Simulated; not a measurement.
Runs of the program on CuCl. The structure is hexagonal, space group P6_3mc (No. 186). Conventional cell: a = 3.910 Å, b = 3.910 Å, c = 6.420 Å, α = 90.00°, β = 90.00°, γ = 120.00°. Around Cu (site symmetry 3m) lie 4 Cl at 2.38 to 2.47 Å. Around Cl (site symmetry 3m) lie 4 Cu at 2.38 to 2.47 Å.

```csv
level,cutoff (eV),gap on the mesh (eV),pressure (GPa),largest force (eV/Å)
PBEsol0,420,2.92,(c),0.06
r2SCAN50,500,5.79,-1.8,0.09
r2SCAN0,500,3.28,(b),0.08
HSE03,420,2.06,-1.8,0.07
HSEsol,420,(a),-4.4,0.06
```

Alike in all rows: task band structure; potentials or basis built-in PAW; no spin polarisation; cell as given; k mesh 4 × 4 × 2; smearing fermi-dirac 0.05 eV; the mesh is coarse, so values aren't converged.

Problem. Estimate the missing entries.

Solution. (a) 2.19; (b) -3.0; (c) -4.5.

Caveats: all runs use coarse meshes; the PAW data sets come from PBE, with cores solved anew for the run's functional, which leaves a small shift of forces and pressure; the thresholds are loose for stress.

Run times: 5 timed runs behind this (inputs of 4 atoms) took 28 to 63 s of wall time each (median 35 s), on one NVIDIA H100 GPU, with 2 threads of AMD EPYC 7R13 (Zen 3). The hosts were shared, and the program was a development build.
